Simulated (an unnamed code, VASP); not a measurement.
# One calculation of HgS, two programs

The input INCAR:

```
  PREC = Accurate
  ENCUT = 600
  EDIFF = 1E-7
  ISMEAR = -1
  SIGMA = 0.05
  LREAL = False
  LASPH = True
  NELM = 60
  ALGO = Normal
  ISIF = 2
  LWAVE = False
  LCHARG = False
  GGA = PE
```

KPOINTS

```
regular mesh
0
Gamma
  8 8 8
```

File POSCAR:

```
HgS
1.0
    0.0000000000      2.9258500000      2.9258500000
    2.9258500000      0.0000000000      2.9258500000
    2.9258500000      2.9258500000      0.0000000000
Hg S
1 1
Direct
    0.0000000000      0.0000000000      0.0000000000
    0.7500000000      0.7500000000      0.7500000000
```

KPOINTS_OPT

```
path GXWKGLUWLK,UX
20
line-mode
reciprocal
 0.0000000000  0.0000000000  0.0000000000  G
 0.5000000000  0.0000000000  0.5000000000  X

 0.5000000000  0.0000000000  0.5000000000  X
 0.5000000000  0.2500000000  0.7500000000  W

 0.5000000000  0.2500000000  0.7500000000  W
 0.3750000000  0.3750000000  0.7500000000  K

 0.3750000000  0.3750000000  0.7500000000  K
 0.0000000000  0.0000000000  0.0000000000  G

 0.0000000000  0.0000000000  0.0000000000  G
 0.5000000000  0.5000000000  0.5000000000  L

 0.5000000000  0.5000000000  0.5000000000  L
 0.6250000000  0.2500000000  0.6250000000  U

 0.6250000000  0.2500000000  0.6250000000  U
 0.5000000000  0.2500000000  0.7500000000  W

 0.5000000000  0.2500000000  0.7500000000  W
 0.5000000000  0.5000000000  0.5000000000  L

 0.5000000000  0.5000000000  0.5000000000  L
 0.3750000000  0.3750000000  0.7500000000  K

 0.6250000000  0.2500000000  0.6250000000  U
 0.5000000000  0.0000000000  0.5000000000  X
```

The input input.yaml:

```yaml
crystal:
  lattice:
    - [0.0, 2.92585, 2.92585]
    - [2.92585, 0.0, 2.92585]
    - [2.92585, 2.92585, 0.0]
  atoms:
    - { symbol: Hg, position: [0.0, 0.0, 0.0] }
    - { symbol: S, position: [0.75, 0.75, 0.75] }
hamiltonian:
  xc: pbe
  pseudopotentials: { kind: paw }
kpoints:
  mp_grid: { grid: [8, 8, 8] }
  band_path:
    path:
      - [[0.0, 0.0, 0.0], [0.5, 0.0, 0.5], [0.5, 0.25, 0.75], [0.375, 0.375, 0.75], [0.0, 0.0, 0.0], [0.5, 0.5, 0.5], [0.625, 0.25, 0.625], [0.5, 0.25, 0.75], [0.5, 0.5, 0.5], [0.375, 0.375, 0.75]]
      - [[0.625, 0.25, 0.625], [0.5, 0.0, 0.5]]
    npoints: 14
scf:
  occupations: { method: fermi_dirac, width: 0.05 }
  n_extra_bands: 6
output:
  forces: true
  stress: true
  eigenvalues: true
  fatbands: false
```

Measurements of this composition are mostly on another form, of space group No. 152.

Alike in both runs: task band structure; functional PBE; k mesh 8 × 8 × 8; occupations fermi-dirac, width 0.05 eV; no spin polarisation.

|  | VASP | unnamed code |
| --- | --- | --- |
| version | VASP 6.6.1 | unnamed code |
| potentials or method | VASP PAW PBE potentials, release 64 (Hg_sv_GW, S_GW) | unnamed-code PAW |
| plane-wave cutoff (eV) | 600 | 420 |
| valence electrons in the cell | 26 | 26 |

```csv
,VASP,unnamed code,unnamed code less VASP
gap on the k mesh at the Fermi level (eV),none,none,-
pressure (GPa),4.3,4.3,-0.06
```

A gap of «none» marks a metal or a gap that the smearing closes.

Caveats: spin-orbit coupling is left out, which moves the levels of the heavy elements.

Time and hardware:

- unnamed code: 3.9 s of wall time on 2 threads of an Arm Neoverse V1, started by `dft run input.yaml --threads 2 --pin off --max-ram 5632MiB --backend cpu --events-out ev --progress --plain --runs-dir out`.

Each time is that of a single run on a host shared with other jobs, which can slow it. A run may also have computed things that aren't shown. The unnamed code was a development build.
